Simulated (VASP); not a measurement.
Set up this calculation in VASP 6.6.1, as the native input.

* Task: single point
* Functional: PBE
* Potentials or basis: VASP PAW PBE potentials, release 64 (Fe, O)
* Cutoff: 520 eV
* k mesh: 7 × 7 × 7
* Occupations: gaussian, width 0.012 eV
* Spin: collinear spin, ferromagnetic start
* Starting moments: [3.0, 3.0, 3.0, 3.0, 0.0, 0.0, 0.0, 0.0, 0.0, 0.0] μB
* Further INCAR settings: ALGO = Fast; EDIFF = 1e-06; NBANDS = 49

The structure of Fe2O3 (Hematite) lies in POSCAR:

```
Fe2O3
1.0
    2.5190000000      1.4543453281      4.5906666667
   -2.5190000000      1.4543453281      4.5906666667
    0.0000000000     -2.9086906562      4.5906666667
Fe O
4 6
Direct
    0.3553000000      0.3553000000      0.3553000000
    0.1447000000      0.1447000000      0.1447000000
    0.6447000000      0.6447000000      0.6447000000
    0.8553000000      0.8553000000      0.8553000000
    0.5559000000      0.2500000000      0.9441000000
    0.2500000000      0.9441000000      0.5559000000
    0.9441000000      0.5559000000      0.2500000000
    0.4441000000      0.7500000000      0.0559000000
    0.7500000000      0.0559000000      0.4441000000
    0.0559000000      0.4441000000      0.7500000000
```

One way to write it, as run:

INCAR

```
PREC = Accurate ; ENCUT = 520
EDIFF = 1E-6 ; ISMEAR = 0
SIGMA = 0.012 ; LREAL = False
LASPH = True ; NELM = 100
ALGO = Fast ; ISIF = 2
LWAVE = False ; LCHARG = False
ISPIN = 2 ; MAGMOM = 3 3 3 3 0 0 0 0 0 0
LORBIT = 11 ; LMAXMIX = 4
GGA = PE ; NBANDS = 49
```

KPOINTS

```
regular mesh
0
Gamma
  7 7 7
```

Potentials or basis: VASP PAW PBE potentials, release 64 (Fe, O).

Command:

```bash
$ cat potpaw_PBE.64/Fe/POTCAR potpaw_PBE.64/O/POTCAR > POTCAR
$ mpirun -np 1 vasp_std > vasp.out
```

It gave:

- Pressure: -4.6 GPa
- Largest force: 0.904 eV/Å
- Band gap on the k mesh: none (metal or under the smearing width)
- Net moment: 13.69 μB per cell
- Site moments: Fe +3.11; O +0.15 μB
- Valence electrons inside the program's atomic spheres: Fe 6.88; O 4.97

Caveat: semilocal functionals often make such compounds metallic where correlation or magnetic order opens a gap, which also shifts bond lengths; only a ferromagnetic start was run, and an antiferromagnetic order may lie lower in energy.

Run time: 6.2 min on 1 thread of Intel(R) Xeon(R) 6975P-C (Granite Rapids), on a shared host, peak memory 0.47 GiB.
